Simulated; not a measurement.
**AlGaN2: rattled cells**

The task, for AlGaN2: compute energies and forces of randomly disturbed cells.

Method: DFT LDA, scalar-relativistic, plane waves, PAW.

### 1 The starting structure

It takes space group P3m1 (No. 156, trigonal). The conventional cell has a = 3.145 Å, b = 3.145 Å, c = 5.097 Å, α = 90.00°, β = 90.00°, γ = 120.00°. Al (site symmetry 3m) has 4 N at 1.89 to 1.90 Å in its first shell of neighbours. Ga (site symmetry 3m) has 4 N at 1.93 to 1.96 Å in its first shell of neighbours. N (site symmetry 3m) is surrounded by 3 Al at 1.90 Å and 1 Ga at 1.96 Å. N (site symmetry 3m) is surrounded by 1 Al at 1.89 Å and 3 Ga at 1.93 Å.

Coordinates:

```
CELL_PARAMETERS angstrom
3.14528 0.00000 0.00000
-1.57264 2.72389 0.00000
0.00000 0.00000 5.09689
ATOMIC_POSITIONS crystal
Al 0.00000 0.00000 0.99926
Ga 0.66667 0.33333 0.49717
N 0.66667 0.33333 0.11180
N 0.00000 0.00000 0.62816
```

It goes back to an entry of the Materials Project, which need not be the stable form.

No relaxation comes first: the listed cell is the starting point.

### 2 Zero of energy

Reference values: F = -4971.9035 eV; pressure -4.99 GPa; largest force 0.178 eV/Å; gap on the mesh 2.89 eV. It was computed beforehand with the settings of the runs below.

### 3 Setting up rattled cells

All atoms are moved at random with no net shift, in some cells together with a random strain.

### 4 At rms move = 0.263 Å

input.yaml

```yaml
crystal:
  lattice:
    - [3.1270036818, -0.0316085572, -0.0332922234]
    - [-1.5908756543, 2.7715885641, 0.0110245893]
    - [-0.0539496586, -0.0105188731, 5.1097421244]
  atoms:
    - { symbol: Al, position: [-0.0088358536, 0.0630666124, 1.0270628071] }
    - { symbol: Ga, position: [0.7004655876, 0.2631560211, 0.489882007] }
    - { symbol: "N", position: [0.5727616802, 0.3159346516, 0.1157498849] }
    - { symbol: "N", position: [0.0689419191, 0.0245093816, 0.603705311] }
basis:
  ecutwfc: 420
kpoints:
  mp_grid: { grid: [12, 12, 6] }
hamiltonian:
  xc: lda
scf:
  occupations: { method: gaussian, width: 0.05 }
output:
  forces: true
  stress: true
  eigenvalues: true
```

The run is started by

```console
> dft run input.yaml --threads 2 --pin off --max-ram 5120MiB --backend cpu --events-out ev --progress --plain --runs-dir out
```

### 5 rms move = 0.079 Å

input.yaml

```yaml
crystal:
  lattice:
    - [3.1925159719, 0.0391887899, 0.1202160953]
    - [-1.5623194983, 2.9670245091, -0.0845342324]
    - [0.1948087762, -0.045705757, 5.0790564416]
  atoms:
    - { symbol: Al, position: [-0.0117805194, -0.0001832314, 1.0013768026] }
    - { symbol: Ga, position: [0.6562504512, 0.3059722932, 0.4828905215] }
    - { symbol: "N", position: [0.6635867022, 0.3450770638, 0.1266688269] }
    - { symbol: "N", position: [0.0252766993, 0.0158005411, 0.625463859] }
basis:
  ecutwfc: 420
kpoints:
  mp_grid: { grid: [12, 12, 6] }
hamiltonian:
  xc: lda
scf:
  occupations: { method: gaussian, width: 0.05 }
output:
  forces: true
  stress: true
  eigenvalues: true
```

### 6 Point rms move = 0.206 Å

input.yaml

```yaml
crystal:
  lattice:
    - [3.1452826441, 0.0, 0.0]
    - [-1.572641322, 2.7238946719, 0.0]
    - [0.0, 0.0, 5.09689373]
  atoms:
    - { symbol: Al, position: [-0.063644162, -0.0719491146, 1.0256383078] }
    - { symbol: Ga, position: [0.6853874165, 0.3868250131, 0.4563012014] }
    - { symbol: "N", position: [0.6744745715, 0.3633777501, 0.1342798133] }
    - { symbol: "N", position: [0.0371155074, -0.011586982, 0.6201806875] }
basis:
  ecutwfc: 420
kpoints:
  mp_grid: { grid: [12, 12, 6] }
hamiltonian:
  xc: lda
scf:
  occupations: { method: gaussian, width: 0.05 }
output:
  forces: true
  stress: true
  eigenvalues: true
```

### 7 rms move = 0.088 Å

input.yaml

```yaml
crystal:
  lattice:
    - [3.0944160424, 0.0379092652, -0.0220988623]
    - [-1.5143776344, 2.8835680994, 0.1178993503]
    - [-0.0358109478, 0.1999352944, 4.7188362044]
  atoms:
    - { symbol: Al, position: [0.0285644087, -0.0181104955, 0.9929849508] }
    - { symbol: Ga, position: [0.6602301573, 0.3378782838, 0.5054779605] }
    - { symbol: "N", position: [0.6536926937, 0.3556201897, 0.1143784031] }
    - { symbol: "N", position: [-0.0091539264, -0.0087213113, 0.6235586955] }
basis:
  ecutwfc: 420
kpoints:
  mp_grid: { grid: [12, 12, 6] }
hamiltonian:
  xc: lda
scf:
  occupations: { method: gaussian, width: 0.05 }
output:
  forces: true
  stress: true
  eigenvalues: true
```

### 8 At rms move = 0.188 Å

input.yaml

```yaml
crystal:
  lattice:
    - [3.162948693, -0.112260019, -0.1642377027]
    - [-1.6786943747, 2.7093685593, 0.106859357]
    - [-0.2661452759, 0.0462939076, 5.1039232982]
  atoms:
    - { symbol: Al, position: [0.0010928149, 0.0575396458, 0.9925407052] }
    - { symbol: Ga, position: [0.697314041, 0.2848083084, 0.5124772694] }
    - { symbol: "N", position: [0.6839773977, 0.3672275062, 0.1289650979] }
    - { symbol: "N", position: [-0.0490509203, -0.0429087936, 0.6024169375] }
basis:
  ecutwfc: 420
kpoints:
  mp_grid: { grid: [12, 12, 6] }
hamiltonian:
  xc: lda
scf:
  occupations: { method: gaussian, width: 0.05 }
output:
  forces: true
  stress: true
  eigenvalues: true
```

(Steps that only read results are left out.)

**Question.** What will these runs give?

**Answer**, as computed:

```
      quantity                                     value
costliest cell  606.4 meV/atom at an rms move of 0.206 Å
```

**Reading.** The cost runs from 196.3 to 606.4 meV/atom. Energy over the square of the rms move lies between 6.7 and 38.2 eV/Å² per atom; a harmonic solid under isotropic random moves would keep it roughly constant, while strain and close contacts change it. The gap on the mesh stays between 1.45 and 2.89 eV.

Time and hardware: 6 of the runs behind this (LDA single point; inputs of 4 atoms) took 1.8 to 13 s of wall time each (median 9.6 s), on 2 threads of Intel Xeon 6975P-C (Granite Rapids) or virtual AMD Turin (Zen 5). The hosts were shared with other jobs. The program was a development build.
